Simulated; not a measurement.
EuZn2As2, explained

**What was measured.** From “Anisotropy of the magnetic and transport properties in EuZn2As2”, 2022, arxiv:2202.09963, for a powder of EuZn2As2: lattice constant a 4.21118 ± 0.00003 Å.

“Unusual electrical and magnetic properties in layered EuZn2As2”, 2022, arxiv:2202.05884 reports, for a bulk crystal of EuZn2As2: lattice constant c 7.175 ± 0.003 Å.

Level of theory: DFT, PBE, scalar-relativistic, collinear spin; plane waves to 420 eV with PAW datasets, Γ-centred 8×8×4 mesh, 0.05 eV Gaussian smearing; PAW files: the program's generated set soft_2.

The chain of runs began from a structure of the Materials Project database, expanded in volume; all values here are this work's own. Such entries can be computed or ordered models and not known phases.

The relaxed structure (symmetry read at 0.01 Å). It takes space group P-3m1 (No. 164, trigonal). The conventional cell has a = 4.252 Å, b = 4.252 Å, c = 7.043 Å, α = 90.00°, β = 90.00°, γ = 120.00°. As (site symmetry 3m) is surrounded by 4 Zn at 2.56 to 2.61 Å. Eu (site symmetry -3m) is surrounded by 6 As at 3.08 Å. Around Zn (site symmetry 3m) lie 4 As at 2.56 to 2.61 Å. (Neighbours are counted to 15 % beyond the shortest distance.)

Question: Should it be a metal or an insulator?

Answer: Formal charges As³⁻, Eu²⁺, Zn²⁺ leave Eu²⁺ with an open 4f⁷ shell. The run still finds no gap: within 0.1 eV of the Fermi level the projected states are 70 % Eu 4f, 12 % As 4p.

Question: What moment should the f shell carry?

Answer: Hund's first rule gives Eu²⁺ with 7 f electrons 7 unpaired spins, a spin moment of 7 μB; the run has 6.77 μB on Eu (atomic spheres) and 6.88 f electrons on orthogonalised orbitals. The moment is close to the ion's, so in this run the shell is localised and nearly fully polarised.

Question: How ionic is it?

Answer: Bader charges against formal ones: As −1.11 (−3), Eu +1.32 (+2), Zn +0.46 (+2). The cations give up 37 % of the formal charge; Bader charges stay under formal ones because the anions' density reaches into the cations' basins, the more so the higher the formal charge and the softer the anion.

Question: How stiff is it, in energy terms?

Answer: B0·V0 = 55.8 GPa × 22.06 Å³ = 7.68 eV/atom sets the scale: near the minimum ΔE ≈ ½ B0 V0 x², with x = V/V0 − 1, and a pressure of 0.6 GPa squeezes the volume by about 1 %. At the ends of the curve: x = −5.5 % predicts 11.7 meV/atom and the run gives 13.0; x = +10.0 % predicts 38.1 meV/atom and the run gives 32.0. Compression costs more and expansion less than the parabola says, since the crystal stiffens as it shrinks; B0′ measures that.

All results together:

```
Volume                                                : 22.05 Å³/atom
Band gap                                              : zero (metallic)
Density of states at the Fermi level                  : about 0.1 states/(eV·atom)
Magnetic state                                        : ferromagnetic
Site spin moments                                     : Eu 6.77 μB
Spin moment of the cell                               : 6.97 μB
Bader charges                                         : As -1.11; Eu 1.32; Zn 0.46 e
f electrons (orthogonalised atomic orbitals)          : Eu 6.88
Formation energy from the elements (0 K, uncorrected) : -0.69 eV/atom
Bulk modulus (Birch–Murnaghan)                        : 56 GPa
Pressure derivative B0′                               : 4.5
```

**Against experiment.** Measured lattice constant a of EuZn2As2: 4.21118 Å (powder; “Anisotropy of the magnetic and transport properties in EuZn2As2”, 2022, arxiv:2202.09963). This calculation gives 4.252 Å (+1.0 %). 3 values of this kind are on record (4.2093 to 4.2127 Å); this one was drawn at random among those near their median, those with a stated uncertainty first. A measured lattice constant c of EuZn2As2 is 7.175 Å (“Unusual electrical and magnetic properties in layered EuZn2As2”, 2022, arxiv:2202.05884); the calculated 7.043 Å misses it by -1.8 %. 3 values of this kind are on record (7.175 to 7.1837 Å); this one was drawn at random among those near their median, those with a stated uncertainty first. The calculation is for a static lattice, without zero-point motion or thermal expansion, which are too small to cover a miss of this size.

Without a U the 4f levels of Eu lie too near the Fermi level, so their share of the states there, and what hangs on it, is overstated. These numbers lack spin–orbit coupling. The run wasn't fully tested for a lower electronic state. Site moments are of spin, integrated over atomic spheres.

Cost: 8 of the runs behind this (inputs of 5 atoms) took 24 to 45 s of wall time each (median 29 s), on 4 threads of Arm Neoverse V2. Launch command: `dft run input.yaml --threads 4 --pin off --max-ram 7168MiB --backend cpu --events-out ev --progress --plain --runs-dir out`. The hosts were shared, so the times are rough. The program was a development build.
